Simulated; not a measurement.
## Turning moments in MnSe (F-43m)

The geometry is a structure as deposited in COD, repeated to hold the magnetic orders, held fixed and not relaxed.

Settings: PBE, 10×10×10 k mesh, Fermi–Dirac smearing of 0.03 eV. PAW means the program on its default frozen-core files; LAPW is all-electron LAPW. Site moments are integrated in spheres about the atoms, whose radii differ between the methods.

The reference run was typed so:

```yaml
crystal:
  lattice:
    - [0.0, 2.91, 2.91]
    - [-2.91, 2.91, 0.0]
    - [-2.91, -2.91, 5.82]
  atoms:
    - { symbol: Mn, position: [0.0, 0.0, 0.0], spin: 4.2, spin_axis: [0.0, 0.0, 1.0] }
    - { symbol: Mn, position: [0.0, 0.5, 0.5], spin: 4.2, spin_axis: [0.0, 0.0, 1.0] }
    - { symbol: Se, position: [0.75, 0.625, 0.875] }
    - { symbol: Se, position: [0.75, 0.125, 0.375] }
magnetization:
  noncollinear: true
kpoints:
  mp_grid: { grid: [10, 10, 10] }
scf:
  occupations: { method: fermi_dirac, width: 0.03 }
  lower_state_search: "off"
hamiltonian:
  xc: pbe
  pseudopotentials: { kind: paw }
output:
  eigenvalues: false
```

Command: `dft run input.yaml --threads 2 --pin off --max-ram 6144MiB --backend cpu --events-out ev --progress --plain --runs-dir out`

The input for «Mn2 tilted by 120° from z and held» by LAPW differs from it in these lines, output keys apart:

```diff
-    - { symbol: Mn, position: [0.0, 0.5, 0.5], spin: 4.2, spin_axis: [0.0, 0.0, 1.0] }
+    - { symbol: Mn, position: [0.0, 0.5, 0.5], spin: 4.2, spin_axis: [0.8660254, 0.0, -0.5] }
+  spin_locking: { lock_directions: true }
+  max_iter: 150
-  pseudopotentials: { kind: paw }
+  pseudopotentials: { kind: all_electron, lapw: { basis_error: 0.0005 } }
```

The runs use spinors without spin–orbit coupling. In the held states a penalty keeps the direction of every atom that starts with a moment, the untilted ones along z, with sizes free, and the energy is taken at the target. Energies count from the run that starts parallel.

| state | ΔF PAW (meV/atom) | ΔF LAPW (meV/atom) | largest moment, PAW (μB) | size of M, PAW (μB/cell) | directions kept |
| --- | --- | --- | --- | --- | --- |
| parallel moments on spinors | 0.0 | 0.0 | 4.21 | 9.83 | yes |
| Mn2 tilted by 30° from z and held | -8.2 | -8.2 | 4.21 | 9.48 | yes |
| Mn2 tilted by 60° from z and held | -29.8 | – | 4.18 | 8.43 | yes |
| Mn2 tilted by 90° from z and held | -56.0 | – | 4.14 | ? | yes |
| Mn2 tilted by 120° from z and held | -79.4 | -79.3 | 4.11 | 4.76 | yes |
| Mn2 tilted by 150° from z and held | -95.0 | – | 4.08 | 2.45 | yes |
| start Mn1↑ Mn2↓ on spinors | ? | – | 4.07 | 0.00 | yes |

Q: What belongs in the row "Mn2 tilted by 90° from z and held", column "size of M, PAW (μB/cell)"?

A: 6.80.

Q: What belongs in the row "start Mn1↑ Mn2↓ on spinors", column "ΔF PAW (meV/atom)"?

A: -100.5.

Q: Fit ΔF(θ) = A(1 − cos θ) + B sin²θ to the PAW points, the reversed state at 180° included. How well does a Heisenberg model do?

A: A = -50.2 and B = -5.8 meV/atom, with a worst miss of 0.3 meV/atom. B is small beside A, so bilinear exchange describes the turn well.

For the state «Mn2 tilted by 60° from z and held», by PAW: Site moments (μB): Mn1 (0.00, 0.00, 4.18); Mn2 (3.62, 0.00, 2.09); Se3 (0.02, 0.00, 0.08); Se4 (0.06, 0.00, 0.05). Cell moment 8.43 μB.

The runs typed with the search for lower states off end where their start leads. None of this fixes the real material's magnetic order: only patterns that fit the cell were computed, at zero temperature, with a functional that can overstate moments. Left out because it didn't converge or finish: LAPW, start Mn1↑ Mn2↓ on spinors.

Timing: 10 timed runs behind this (inputs of 4 atoms) needed 1.7 to 20 min of wall time each (median 3.7 min), on 2 threads of Intel Xeon Platinum 8259CL (Skylake/Cascade Lake). The hosts were shared with other jobs. The program was a development build.
